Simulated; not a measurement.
## LiO (Pm-3m): energy against the cell's spin moment

The geometry is a structure from the Materials Project, held fixed and not relaxed.

Settings: PBE, 11×11×11 k mesh, Fermi–Dirac smearing of 0.05 eV. PAW means the program on its default frozen-core files; LAPW is all-electron LAPW. Site moments are integrated in spheres about the atoms, whose radii differ between the methods.

The reference run was typed so:

```yaml
crystal:
  lattice:
    - [2.538121, 0.0, 0.0]
    - [0.0, 2.538121, 0.0]
    - [0.0, 0.0, 2.538121]
  atoms:
    - { symbol: Li, position: [0.5, 0.5, 0.5] }
    - { symbol: O, position: [0.0, 0.0, 0.0], spin: 1.0 }
magnetization:
  spin_polarized: true
kpoints:
  mp_grid: { grid: [11, 11, 11] }
scf:
  occupations: { method: fermi_dirac, width: 0.05 }
  lower_state_search: "off"
hamiltonian:
  xc: pbe
  pseudopotentials: { kind: paw }
output:
  forces: true
  stress: true
  eigenvalues: true
  populations: true
  dos: { projected: true, de: 0.1, e_range: [-8, 5] }
  write_density: true
  write_potential: true
  elf: true
  volumetric_format: npy
```

Command: `dft run input.yaml --threads 1 --pin off --max-ram 3072MiB --backend cpu --events-out ev --progress --plain --runs-dir out`

The input for «total moment held at 0.8 μB» by PAW differs from it in these lines, output keys apart:

```diff
-    - { symbol: O, position: [0.0, 0.0, 0.0], spin: 1.0 }
+    - { symbol: O, position: [0.0, 0.0, 0.0], spin: 0.8 }
+  initial_magnetization: 0.8
+  spin_locking: { lock_magnetization: hard }
```

The input for «total moment held at 1.15 μB» by LAPW differs from it in these lines, output keys apart:

```diff
-    - { symbol: O, position: [0.0, 0.0, 0.0], spin: 1.0 }
+    - { symbol: O, position: [0.0, 0.0, 0.0], spin: 1.15 }
+  initial_magnetization: 1.15
+  spin_locking: { lock_magnetization: hard }
-  pseudopotentials: { kind: paw }
+  pseudopotentials: { kind: all_electron, lapw: { basis_error: 0.001 } }
```

Each run fixes M = N↑ − N↓ with two Fermi levels; the holding field B = (E_F↑ − E_F↓)/2μB is the slope of the free energy against M over μB. Energies count from each method's free run. The held moment starts on the atoms that carry the free run's moments.

The free PAW run: Site moments (μB): Li1 -0.01, O2 0.97. Cell moment 1.00 μB.

| M (μB/cell) | ΔF PAW (meV/cell) | ΔF LAPW (meV/cell) | B, PAW (T) | largest site moment, PAW (μB) | pressure, PAW (GPa) |
| --- | --- | --- | --- | --- | --- |
| 0.00 | +95.0 | – | – | 0.00 | -4.3 |
| 0.20 | +90.1 | +90.8 | -864 | 0.19 | -4.2 |
| 0.40 | +75.4 | +76.0 | -1623 | 0.39 | -3.9 |
| 0.60 | ? | – | -2207 | 0.58 | -3.2 |
| 0.80 | +24.6 | +24.9 | -2667 | 0.78 | -2.2 |
| 0.90 | +9.5 | +9.7 | -2397 | 0.87 | -1.6 |
| 1.15 | +686.7 | +686.1 | +82167 | 1.05 | 7.1 |
| 1.30 | ? | – | +84939 | 1.13 | 13.9 |

Task: Fill in "ΔF PAW (meV/cell)" for the row "0.60".

Result: +53.1.

Task: Fill in "ΔF PAW (meV/cell)" for the row "1.30".

Result: +1413.5.

Against an unpolarised PAW run, spin polarisation gains 47.5 meV per atom; the pressure goes from -4.3 to -0.9 GPa, the usual magnetovolume effect: the magnetic state wants the larger volume.

Separate runs put a uniform field on the spins (g = 2):

```tsv
field (T)	M PAW (μB/cell)	M LAPW (μB/cell)
200	0.998	0.998
1000	1.000	1.000
3000	1.000	1.000
```

The rows needn't lie on one branch: at M = 0 the run is unmagnetised, so slopes across such rows needn't follow B.

The runs typed with the search for lower states off end where their start leads. These are results for the start and cell typed. The real compound can order otherwise, in a larger cell, or not at all, since semilocal functionals at zero temperature often overstate magnetism.

Time and hardware: 22 timed runs behind this (inputs of 2 atoms) took 0.86 to 7.5 s of wall time each (median 2.2 s), on one thread of Arm Neoverse V1. The hosts were shared, and the program was a development build.
